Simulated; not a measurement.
Migration of Na in Si

Computed with DFT PBE, scalar-relativistic, plane waves, PAW. Run with 420 eV cutoff, 2×2×2 k-mesh, Gaussian smearing of 0.02 eV, no spin polarisation.

Host crystal, relaxed:

```
CELL_PARAMETERS angstrom
0.00000 2.73505 2.73505
2.73505 0.00000 2.73505
2.73505 2.73505 0.00000
ATOMIC_POSITIONS crystal
Si 0.75000 0.75000 0.75000
Si 0.50000 0.50000 0.50000
```

In a supercell of 54 host sites with charge +1, interstitial Na hops to an equivalent place, moving 2.37 Å between the relaxed ends. Climbing-image nudged elastic band at fixed cell with images 0 (start) to 6 (end), the path measured over all atoms, converged to 0.05 eV/Å; the order of the saddle wasn't checked, and the small cell leaves errors of about a tenth of an eV.

Supercell rows in host cell vectors: 3 0 -3; 0 0 -3; 0 3 -3. Na was set at (0.000, 0.000, 0.000) of the host cell.

At the relaxed start Na has 4 Si at 2.50 Å, 1 Si at 2.78 Å, 5 Si at 2.79 Å.

Q: What barrier does the band give, and what surrounds the atom at the top?

A: 1.12 eV at image 3, where Na has 6 Si at 2.46 Å.

Cost: 1 run of about 16 core-minutes, on AMD EPYC 9R45 (Zen 5) (shared hosts).